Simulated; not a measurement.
# TiCo3: single point with PBE

TiCo3:

```
Co Ti
1.0
     3.57100    0.00000    0.00000
     0.00000    3.57100    0.00000
     0.00000    0.00000    3.57100
Co Ti
3 1
Direct
  0.50000 0.50000 0.00000
  0.50000 0.00000 0.50000
  0.00000 0.50000 0.50000
  0.00000 0.00000 0.00000
```

```yaml
Program: an electronic-structure code
Task: single point
Functional: PBE
Potentials_or_basis: built-in PAW
Cutoff: "420 eV (not typed: the program's choice for these potentials)"
k_mesh: 8 × 8 × 8
Occupations: gaussian, width 0.025 eV
Spin: collinear spin, ferromagnetic start
Starting_moments: "[2.0, 2.0, 2.0, 1.0] μB"
```

* Pressure: 5.6 GPa
* Band gap on the k mesh: none (metal or under the smearing width)
* Net moment: 2.58 μB per cell
* Absolute moment: 3.76 μB per cell
* Site moments: Co +1.05; Ti -0.35 μB

Levels at points of the mesh, in eV from the Fermi level:
Spin up:
```
              k point  band 31  band 32  band 33  band 34  band 35  band 36
   (0.00, 0.00, 0.00)     0.02     0.02     2.25     2.25     3.15     3.15
  (0.00, 0.00, -0.50)    -1.14    -0.72     0.02     1.09     1.09     1.66
 (0.00, -0.50, -0.50)    -1.43    -1.00    -0.91     1.61     1.61     1.62
(-0.50, -0.50, -0.50)    -0.23    -0.23     0.68     0.68     0.68     1.82
```
Spin down:
```csv
k point,band 28,band 29,band 30,band 31,band 32,band 33
"(0.00, 0.00, 0.00)",0.42,1.04,1.18,1.18,1.18,2.68
"(0.00, 0.00, -0.50)",-0.35,-0.24,-0.24,-0.01,0.61,1.14
"(0.00, -0.50, -0.50)",-1.31,-0.37,-0.34,-0.34,-0.12,0.10
"(-0.50, -0.50, -0.50)",-0.80,-0.25,0.55,0.55,0.55,1.01
```

It took 2.4 s on 2 threads of AMD EPYC 9B45 (Zen 5) (shared host), peak memory 0.55 GiB.

Caveat: the starting moments weren't kept.
